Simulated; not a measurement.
NaNbO3 (started from an entry of an open crystallographic database), relaxed with r2SCAN: 5 runs, each a construction of maximally localised Wannier functions. The symmetry is Pm-3m (No. 221, cubic); a = 3.948 Å in the conventional setting, 12.31 Å³ an atom. Na has 12 O at 2.79 Å; Nb has 6 O at 1.97 Å; O has 2 Nb at 1.97 Å and 4 Na at 2.79 Å. The values are computed, spin-unpolarised, and not measurements.

```
Na Nb O
1.0
     3.94840    0.00000    0.00000
     0.00000    3.94840    0.00000
     0.00000    0.00000    3.94840
Na Nb O
1 1 3
Direct
  0.00000 0.00000 0.00000
  0.50000 0.50000 0.50000
  0.50000 0.50000 0.00000
  0.00000 0.50000 0.50000
  0.50000 0.00000 0.50000
```

Windows count from the top of the filled bands; a dash means that no such window was set (without an outer window there is no disentanglement). Rows marked drawn have settings drawn at random (some not listed).

| functional | SCF mesh | trial orbitals | functions | mesh | window (eV) | frozen (eV) | settings | Ω total (Å²) | Ω invariant (Å²) | largest spread (Å²) | least projectability | interpolation miss of the model's filled bands (eV, to the nearest computed level) |
| --- | --- | --- | --- | --- | --- | --- | --- | --- | --- | --- | --- | --- |
| PBE | 6×6×6 | O s, O p | 12 | 4×4×4 | – | – | chosen | 10.98 | 9.51 | 1.01 | 0.80 | 0.064 |
| PBE | 6×6×6 | O p | 9 | 4×4×4 | – | – | chosen | 10.49 | 10.31 | 1.20 | 0.80 | 0.065 |
| r2SCAN | 6×6×6 | O s, O p | 12 | 4×4×4 | – | – | chosen | 10.67 | 9.23 | 0.97 | 0.81 | 0.056 |
| PBE | 6×6×6 | O s, O p | 12 | 2×2×2 | – | – | drawn | 8.89 | 7.62 | 0.82 | 0.80 | 0.299 |

**Question.** Estimate from these rows what the further settings give.
```
functional  SCF mesh  trial orbitals  functions   mesh  window (eV)  frozen (eV)  settings
       PBE     6×6×6        O s, O p         12  6×6×6            –            –    chosen
```

**Answer.**
```json
{"functional": "PBE", "SCF mesh": "6×6×6", "trial orbitals": "O s, O p", "functions": "12", "mesh": "6×6×6", "window (eV)": "–", "frozen (eV)": "–", "settings": "chosen", "Ω total (Å²)": "11.57", "Ω invariant (Å²)": "10.06", "largest spread (Å²)": "1.07", "least projectability": "0.80", "interpolation miss of the model's filled bands (eV, to the nearest computed level)": "0.015"}
```

For O s, O p with PBE the spread goes 10.98 Å² (4×4×4), 11.57 Å² (6×6×6): finite differences on a coarse mesh understate it.

The runs are scalar-relativistic, without spin-orbit coupling.

Run times: 5 timed runs behind this (inputs of 5 atoms) needed 1.6 to 3.8 s of wall time each (median 2.2 s), on 2 threads of AMD EPYC 7R13 (Zen 3). Launch command: `dft run input.yaml --threads 2 --pin off --max-ram 20275MiB --backend cpu --events-out ev --progress --plain --runs-dir out`. The hosts were shared, and the program was a development build.
